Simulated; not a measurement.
## TlBr: from pressures at one cell to lattice constants

```
Tl Br
1.0
     0.00000    3.34204    3.34204
     3.34204    0.00000    3.34204
     3.34204    3.34204    0.00000
Tl Br
1 1
Direct
  0.00000 0.00000 0.00000
  0.50000 0.50000 0.50000
```

Structure from Materials Project entry mp-568560 (possibly hypothetical), not relaxed further.

No spin–orbit coupling, which matters for the heavy atoms here.

All-electron LAPW, scalar-relativistic.

Sampling and basis: a Γ-centred 6×6×6 k mesh, Fermi–Dirac smearing of 0.02 eV, basis error target 1 meV/atom, no spin polarisation.

With r²SCAN, a Birch–Murnaghan fit over five volumes gives V0 = 37.34 Å³/atom, B0 = 19.4 GPa and B0′ = 4.97. At the listed cell (37.33 Å³/atom) the functionals give these pressures:

```tsv
functional	P (GPa)
r²SCAN	0.00
LDA	-2.34
PBEsol	-1.02
PBE	0.72
```

(1) Taking the stiffness at this cell, B = B0 + B0′P = 19.4 GPa, to hold for all functionals, estimate each one's zero-pressure volume for this shape.

(2) A second PBE run at V/V(cell) = 0.96 gives 1.60 GPa. Use both PBE points to improve its estimate.

Results:

(1) Murnaghan's form from the cell, V0 = V (1 − B0′P/B)^(−1/B0′), gives PBEsol 35.63, PBE 38.89 Å³/atom, against 37.34 for r²SCAN; in length, PBEsol -1.5 %, PBE +1.4 % from r²SCAN. Each functional's own stiffness differs, by 20 to 30 % at times, and the shifts of volume are uncertain by as much. LDA lies too far from zero pressure for this estimate.

(2) The mean modulus over that step is −ΔP/Δln V = 22 GPa. A Murnaghan curve with the same B0′ through both points has B0 = 16 GPa and V0 = 38.89 Å³/atom, which confirms the first estimate of 38.89.

Run times: 9 timed runs behind this (inputs of 2 atoms) needed 5.3 to 20 s of wall time each (median 8.4 s), on one thread (processor not recorded). The program was a development build.
